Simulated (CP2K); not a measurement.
# Al2O3 in CP2K: the effect of functional

Al2O3:

```
CELL_PARAMETERS angstrom
2.88432 0.00000 0.00000
0.00000 4.99580 0.00000
0.00000 0.00000 9.33675
ATOMIC_POSITIONS crystal
Al 0.03946 0.07365 0.20937
Al 0.49562 0.49182 0.14340
Al 0.99562 0.99182 0.84341
Al 0.49562 0.49182 0.84341
O 0.99562 0.32515 0.21572
O 0.49562 0.82515 0.21572
O 0.49562 0.15848 0.99340
O 0.99562 0.65848 0.99340
O 0.99562 0.32515 0.77109
O 0.49562 0.82515 0.77109
```

The cell comes from a database or a generator and needn't be the stable form of this composition.

The cell isn't the ideal one: atom 1 moved 0.75 Å.

Alike in all runs:

- Program: CP2K 2026.2
- Task: atomic charges
- Potentials or basis: POTENTIAL_UZH Al GTH-PBE-q3, O GTH-PBE-q6; DZVP-MOLOPT-PBE-GTH basis
- Density cutoff: 11565 eV
- k mesh: 7 × 4 × 3
- Occupations: fermi-dirac, width 0.05 eV
- Spin: no spin polarisation

```tsv
functional	gap on the mesh (eV)
PBE	2.07
LDA	2.01
PBEsol	2.06
vdW-DF-cx	1.97
BEEF-vdW	1.96
OLYP	?
M06-L	2.53
```

What does the run with functional OLYP give?

gap on the mesh 2.18 eV.

Caveats: an odd mesh through Γ misses points on the zone boundary, where band edges often lie; the basis of atomic orbitals isn't converged, which shifts pressures, moduli and gaps; forces of over 1 eV/Å show positions far from the minimum, so gaps and moduli don't describe the material at rest (some runs).

Timing: 7 timed runs behind this (inputs of 10 atoms) took 77 s to 3.5 min of wall time each (median 92 s), on one thread of Arm Neoverse V2. Launch command: `OMP_NUM_THREADS=1 cp2k.psmp -i al2o3_charges.inp -o al2o3_charges.out`. The hosts were shared with other jobs, which can slow a run.
